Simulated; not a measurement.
## Run record: elastic constants by finite strains of LaSb (Fm-3m)

Level of theory: r²SCAN, all-electron LAPW, scalar-relativistic.

The cell comes from a PAW relaxation under the same functional.

Command:

```sh
dft run input.yaml --threads 1 --pin off --max-ram 2560MiB --backend cpu --events-out ev --progress --plain --runs-dir out
```

Input:

```yaml
crystal:
  lattice:
    - [0.0, 3.28125509547, 3.28125509547]
    - [3.28125509547, 0.0, 3.28125509547]
    - [3.28125509547, 3.28125509547, 0.0]
  atoms:
    - { symbol: La, position: [0.0, 0.0, 0.0] }
    - { symbol: Sb, position: [0.5, 0.5, 0.5] }
kpoints:
  mp_grid: { grid: [12, 12, 12] }
scf:
  occupations: { method: fermi_dirac, width: 0.1 }
hamiltonian:
  xc: r2scan
  pseudopotentials: { kind: all_electron, lapw: { basis_error: 0.001 } }
elastic:
  mode: relaxed_ion
  stencil: two_point
  amplitude: 0.005
```

Output:

```
Warning: RAYON_NUM_THREADS=1 ignored (pool sized by the plan → 1); use --threads N
LAPW: plane waves up to 6.676 Å⁻¹, error target 1.0e-3 eV per atom; small_component_spin mean_spin; Sb in spheres of 1.627 Å, 23 of its electrons in bands, Dirac shells []; La in spheres of 1.556 Å, 29 of its electrons in bands, ...
Engine: dft, x86_64-unknown-linux-gnu
Pseudopotentials: kind: all_electron
Pseudopotential: La, LAPW, valence charge 29, lapw/all_electron/scalar/gaussian/La, Koelling and Harmon's equation, gaussian nucleus
Pseudopotential: Sb, LAPW, valence charge 23, lapw/all_electron/scalar/gaussian/Sb, Koelling and Harmon's equation, gaussian nucleus
Functional definition: r2SCAN
  parameter k0 = 0.174
  parameter k1 = 0.065
  parameter a1 = 4.9479
  exchange = r2scan_x(k0 = k0, k1 = k1, a1 = a1)
  correlation = r2scan_c
Crystal: 2 atoms, lattice volume = 70.656 Å³
Basis set: ecut = 169.825861178584 eV, 339 PW (Γ), exchange–correlation at level 3
Bands: 32, of which v1, the nominal top of the filled ones, is band 26 counted from 1 (25 counted from 0)
Symmetry: 48 space group operations
Space group: Fm-3m (ITA 225), of the structure as read, at distance tolerance 4.1e-5 Å
[... 149 lines left out ...]
         0.000     -0.000      0.000     -0.000     -0.000     21.803
  reference stress σ⁰ (GPa):     -0.022     -0.022     -0.022      0.000     -0.000     -0.000
  no Pulay correction (none for the plane-wave cutoff is built on LAPW): the batch's stresses and constants are at fixed plane waves
  C* (energy form; C + prestress term) asymmetry max|C*_kj − C*_jk| = 3.553e-15 GPa — a small one proves nothing (zero by symmetry where the batch's group is 432, −43m or m−3m); a large one is finite-difference/SCF noise where ...
  moduli (Voigt/Reuss/Hill, GPa): K = 55.23/55.23/55.23   G = 35.99/28.98/32.49   E = 81.49   ν = 0.254
  mechanically stable: yes (min eigenvalue of sym C = 21.80 GPa)
  where every solve meets its electron count the energy-path curvature estimates C_jj along a normal strain and C_jj − ¼(σ⁰_aa + σ⁰_bb) along a shear (ab), closely only under elastic.basis: deformed
  strain η (Voigt 11):  stress-route row diagonal C_11 = 131.60 GPa, energy-path curvature d²(F+E_count)/dδ²/Ω₀ = 131.58 GPa
         δ    σ_11 (GPa)             F (eV)   n_scf  n_hpsi   n_pw
    -5.000e-3      -0.7006     -407532.5033963      13  250950    366   relax 0 steps, max|allowed force component| 9.86e-31 eV/Å
     5.000e-3       0.6154     -407532.5035244      13  250982    366   relax 0 steps, max|allowed force component| 4.44e-31 eV/Å
  strain η (Voigt 23):  stress-route row diagonal C_44 = 21.80 GPa, energy-path curvature d²(F+E_count)/dδ²/Ω₀ = 21.81 GPa
         δ    σ_23 (GPa)             F (eV)   n_scf  n_hpsi   n_pw
    -5.000e-3      -0.1090     -407532.5040654      10  355049    366   relax 0 steps, max|allowed force component| 4.04e-30 eV/Å
     5.000e-3       0.1090     -407532.5040654      10  355574    366   relax 0 steps, max|allowed force component| 4.73e-30 eV/Å
```

The run converged.

Elastic constants:

Elastic constants of a crystal by Kohn-Sham DFT: slopes of the stress over finite engineering strains of the given cell, Voigt indices, Cartesian axes as in the input.

```
Pressure at rest         : 0.022 GPa
Least elastic eigenvalue : 21.8 GPa
Elastically stable       : yes
```

```csv
index,elastic (GPa)
11,131.6
12,17.05
44,21.8
```

Elastic moduli:

Hill averages of a grain aggregate, Debye temperature from the mean sound speed over directions.

* Bulk modulus: 55.23 GPa
* Shear modulus: 32.49 GPa
* Young modulus: 81.49 GPa
* Poisson ratio: 0.2541
* Bulk over shear modulus: 1.7
* Elastic anisotropy index: 1.209
* Least young modulus: 57.8 GPa
* Largest young modulus: 127.7 GPa
* Longitudinal sound speed: 4011 m/s
* Transverse sound speed: 2303 m/s
* Elastic debye temperature: 226.6 K
* Linear compressibility (x, y, z): 6.035, 6.035, 6.035 1/TPa
* Zener ratio: 0.3807
* Cauchy pressure: -4.75 GPa

**Strained cells**

Stress of each strained cell less that at rest, tension positive.

```tsv
strain component	strain	stress xx (GPa)	stress yy (GPa)	stress zz (GPa)	stress yz (GPa)	stress xz (GPa)	stress xy (GPa)	relaxation steps
xx	-0.005	-0.6784	-0.0856	-0.0856	0	0	0	0
xx	0.005	0.6376	0.0849	0.0849	0	0	0	0
yz	-0.005	0.0004	0	0	-0.109	0	0	0
yz	0.005	0.0004	0	0	0.109	0	0	0
```

Limits of these numbers: responses of metals move with mesh and smearing.

It took 4.5 min on 1 thread of AMD EPYC 7R43 64-Core Processor (Zen 3), with other jobs on the host, peak memory 1.2 GiB.
